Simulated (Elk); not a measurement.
HgSe: equation of state with PBEsol

**Measured values to compare with.**

From “The pseudo-binary mercury chalcogenide alloy HgSe0.7S0.3 at high pressure: a mechanism of the zinc blende/cinnabar reconstructive phase transition”, 2002, arxiv:cond-mat/0209548, for a bulk crystal of HgSe: bulk modulus 51.6 ± 0.2 GPa.

Crystal: HgSe.

```
CELL_PARAMETERS angstrom
0.00000 3.03900 3.03900
3.03900 0.00000 3.03900
3.03900 3.03900 0.00000
ATOMIC_POSITIONS crystal
Hg 0.00000 0.00000 0.00000
Se 0.75000 0.75000 0.75000
```

```json
{
 "Program": "Elk 11.2.3 (patched build)",
 "Task": "equation of state",
 "Functional": "PBEsol",
 "Potentials or basis": "APW+lo converged",
 "rgkmax": "10",
 "k mesh": "8 × 8 × 8",
 "Occupations": "fermi-dirac, width 0.05 eV",
 "Spin": "no spin polarisation",
 "Muffin-tin radii": "Se 2.15, Hg 2.51 bohr",
 "gmaxvr": "20",
 "lmaxapw": "10",
 "lmaxo": "8",
 "nrmtscf": "1.5",
 "nxlo": "2",
 "lorbcnd": "yes",
 "nempty": "8",
 "epspot": "1e-06",
 "epsengy": "1e-05",
 "maxscl": "120",
 "tforce": "yes"
}
```

* Equilibrium volume: 28.86 Å³/atom
* Bulk modulus: 52 GPa
* Pressure derivative of the bulk modulus: 4.9

Energy against volume, from the lowest point:
```tsv
volume (Å³/atom)	energy (meV/atom)
26.383	40.77
26.944	23.29
27.505	11.01
28.067	3.43
28.628	0.00
29.189	0.25
29.751	3.81
```

All runs of the series together: 5.7 min on 4 threads of Intel(R) Xeon(R) 6975P-C (Granite Rapids), with other jobs on the host.

A measured bulk modulus of HgSe is 51.6 GPa (quoted in “The pseudo-binary mercury chalcogenide alloy HgSe0.7S0.3 at high pressure: a mechanism of the zinc blende/cinnabar reconstructive phase transition”, 2002, arxiv:cond-mat/0209548); the calculated 52 GPa misses it by +0.1 %. The fit is for a static lattice scaled at fixed shape and fixed fractional positions.

The run has no spin-orbit coupling, so splittings on Hg are missing.
